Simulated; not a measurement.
ZrH2:

```
CELL_PARAMETERS angstrom
0.00000 2.40923 2.40923
2.40923 0.00000 2.40923
2.40923 2.40923 0.00000
ATOMIC_POSITIONS crystal
Zr 0.00000 0.00000 0.00000
H 0.25000 0.25000 0.25000
H 0.75000 0.75000 0.75000
```

The cell is a database's computed one.

Program: an electronic-structure code. Alike in all runs: task band structure; potentials or basis all-electron LAPW, scalar-relativistic; no spin polarisation; cell as given; k mesh 10 × 10 × 10; smearing fermi-dirac 0.05 eV; basis error allowed 0.002 eV/atom.

Task: Order these runs on this cell by their pressure, lowest first.
A. level r2SCAN; cutoff (eV) 226
B. level PBEsol; cutoff (eV) 225
C. level LDA; cutoff (eV) 223

Result: C (-7.0 GPa), B (-4.6 GPa), A (-1.6 GPa).

Cost: 3 timed runs behind this (inputs of 3 atoms) needed 3.1 to 4 s of wall time each, on 2 threads of Intel Xeon Platinum 8488C (Sapphire Rapids). The hosts were shared, so the times are rough. The program was a development build.
